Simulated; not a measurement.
CoSi under changes of volume

One of the cells (10.758 Å³/atom); the others are scaled copies at fixed shape and fractional positions:

```
CELL_PARAMETERS angstrom
2.78133 0.00000 0.00000
0.00000 2.78133 0.00000
0.00000 0.00000 2.78133
ATOMIC_POSITIONS crystal
Co 0.00000 0.00000 0.00000
Si 0.50000 0.50000 0.50000
```

Measurements of this composition are mostly on another form, of space group No. 198.

```yaml
Program: an electronic-structure code
Functional: r2SCAN
Potentials_or_basis: all-electron LAPW, scalar-relativistic
Cutoff: 272 eV (chosen from the basis error)
Basis_error_allowed: 0.001 eV/atom
k_mesh: 10 × 10 × 10
Occupations: fermi-dirac, width 0.05 eV
Spin: collinear spin, ferromagnetic start
Starting_moments: "[2.0, 0.0] μB"
```

```tsv
volume (Å³/atom)	energy over the lowest point (meV/atom)	pressure (GPa)	moment (μB per cell)
10.112	14.59	10.6	0.92
10.328	3.72	5.1	0.94
10.543	0.00	0.1	0.94
10.758	2.85	-4.4	0.95
10.973	11.52	-8.3	0.95
11.188	25.08	-11.7	0.96
11.403	?	?	?
```

Q: What does the run at 11.403 Å³/atom give?

A: Energy over the lowest point 42.94 meV/atom; pressure -14.8 GPa; moment 0.96 μB per cell.

Worked out: A Birch-Murnaghan fit of order 3 (a polynomial in V^(-2/3)) to the other rows has its minimum at 10.55 Å³/atom with B0 = V·E''(V) = 235 GPa and B' = 4.9. It gives 43.26 meV/atom at 11.403 Å³/atom, against the run's 42.94, and -dE/dV = -15.1 GPa, against -14.8. A straight line through the other rows of the moment, of slope 0.0319 μB per Å³/atom, extrapolates to 0.97 μB, against the run's 0.96.

Energies are extrapolated to zero smearing.

Timing: 7 timed runs behind this (r2SCAN single point; inputs of 2 atoms) took 8.2 to 8.9 s of wall time each (median 8.8 s), on 2 threads of AMD EPYC 9R45 (Zen 5). Launch command: `dft run input.yaml --threads 2 --pin off --max-ram 6144MiB --backend cpu --events-out ev --progress --plain --runs-dir out`. The hosts were shared, so the times are rough. The program was a development build.
